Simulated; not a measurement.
## Two runs on MgAu

The cell is COD entry 9008804, as deposited and not checked against the literature; nothing was relaxed. The listed cell was then made from it by scaling, straining or moving an atom.

First run: DFT, PBE, PAW with the program's default frozen-core files, scalar-relativistic.

Command: `dft run input.yaml --threads 1 --pin off --max-ram 2048MiB --backend cpu --events-out ev --progress --plain --runs-dir out` The run took about 4.5 s on 1 thread of a shared machine.

```yaml
crystal:
  lattice:
    - [3.2316121505, 0.0, 0.0]
    - [0.0, 3.2316121505, 0.0]
    - [0.0, 0.0, 3.2316121505]
  atoms:
    - { symbol: Mg, position: [0.5, 0.5, 0.5] }
    - { symbol: Au, position: [0.0, 0.0, 0.0] }
kpoints:
  mp_grid: { grid: [13, 13, 13] }
scf:
  occupations: { method: fermi_dirac, width: 0.05 }
hamiltonian:
  xc: pbe
  pseudopotentials: { kind: paw }
output:
  forces: true
  stress: true
  eigenvalues: true
  efg: { contact_densities: true }
```

Result: converged; pressure 6.45 GPa; 6 SCF iterations.

Spin–orbit coupling is left out, though it moves levels of the heavy atoms by tenths of an eV or more.

The input is then changed:

```diff
@@ -8,5 +8,5 @@
     - { symbol: Au, position: [0.0, 0.0, 0.0] }
 kpoints:
-  mp_grid: { grid: [13, 13, 13] }
+  mp_grid: { grid: [13, 13, 13], shift: [0.5, 0.5, 0.5] }
 scf:
   occupations: { method: fermi_dirac, width: 0.05 }
@@ -19,3 +19,4 @@
   eigenvalues: true
   efg: { contact_densities: true }
+accuracy: high
```

Predict the outcome of the changed run.

It converged; energy at zero smearing -2.7 meV/atom from the first run; pressure 6.65 GPa; 8 SCF iterations.

The results part of its log:

```
SCF 1 converged in 8 iterations: F = -15074.308355 eV  dr2 = 5.45e-13
  greatest PAW one-centre occupation: 1.000 electrons in one spin orbital (limit 2), on the Au atom at site 1 (counted from 0), in its partial waves of l = 0
SCF converged after 8 iterations
Free energy (F): -15074.308355 eV
Harris-Foulkes:  -15074.308355 eV  (|F-HF|=1.82e-12)
Internal energy: -15074.303595 eV  (E = F + TS)
E sigma→0 (E₀):  -15074.305975 eV
Entropy (-TS):   -0.004760 eV (-2.380 meV/atom)
Fermi energy:    14.846389 eV
--- Per-component energies (eV) ---
  E_band       = -594.876994
  E_kinetic    = 682.836666
  E_local      = -3406.869379  (includes V_loc(G=0)·N_el)
  E_nonlocal   = 166.872670
  E_hartree    = 1332.752399
  E_xc         = -259.048678
  E_vxc        = -315.361019  (∫ρ·V_xc dr)
  E_paw        = -9997.791036  (= ΣΔE_a)
  E_vpaw       = -387.862167  (= ΣTr[D̂ρ^β])
  E_aug_tail   = 0.001406  (compensation charges beyond the density's cutoff)
  E_ewald      = -3593.057642
  E_smearing   = -0.004760  (= −TS)
  E_closure    = 0.000000  (closes the sum)
  Σ components = -15074.308355   (vs F -15074.308355, Δ=0.00e0)
--- Forces (eV/Å), atoms counted from 1 ---
  atom   1  Mg     0.00000000     0.00000000    -0.00000000
  atom   2  Au    -0.00000000     0.00000000     0.00000000
  max |Σ_I F_I| component: 5.25e-29 eV/Å
--- Stress (GPa, compression-positive) ---
        6.651889       0.000000       0.000000
        0.000000       6.651889       0.000000
        0.000000       0.000000       6.651889
  P = ⅓ Tr σ = 6.6519 GPa (66.519 kbar)
--- PAW observables at the nuclei: V_zz in 10²¹ V/m², potentials from the cell's mean, atoms counted from 1 ---
  atom   1  Mg V_zz =    -0.000000   η = 0.0000   by run symmetry: forbidden
            electrostatic potential = -1110.497589 V   contact ρ = 7798.847147 e/Å³
  atom   2  Au V_zz =    -0.000000   η = 0.0000   by run symmetry: forbidden
            electrostatic potential = -16454.184174 V   contact ρ = 13078832.085989 e/Å³
--- Band table (eV; the first three rows and the last of 84) ---
  k-point 0: bands = ["-91.3343", "-60.8790", "-42.7479", "-42.7479", "-42.7479", "-27.6269", "-27.6268", "-27.6268", "5.6009", "8.9190", "8.9190", "10.7287", "10.7328", "10.7328", "20.1727", "20.1754", "20.1754", "24.0938", "24.0938"]
  k-point 1: bands = ["-91.3342", "-60.8789", "-42.7511", "-42.7477", "-42.7477", "-27.6287", "-27.6268", "-27.6267", "5.7940", "8.9507", "9.0128", "10.6382", "10.6409", "10.7421", "18.8231", "20.4247", "20.4252", "23.9198", "24.7646"]
  k-point 2: bands = ["-91.3341", "-60.8787", "-42.7567", "-42.7472", "-42.7472", "-27.6319", "-27.6266", "-27.6266", "6.1635", "9.0079", "9.1927", "10.4842", "10.4851", "10.7605", "17.1899", "20.8834", "20.8922", "23.6218", "25.1823"]
  k-point 83: bands = ["-91.3325", "-60.8765", "-42.7713", "-42.7713", "-42.7713", "-27.6400", "-27.6400", "-27.6400", "8.8050", "8.8050", "8.8050", "11.5598", "11.5598", "16.8220", "16.8220", "16.8220", "17.5992", "19.8203", "21.0705"]
```
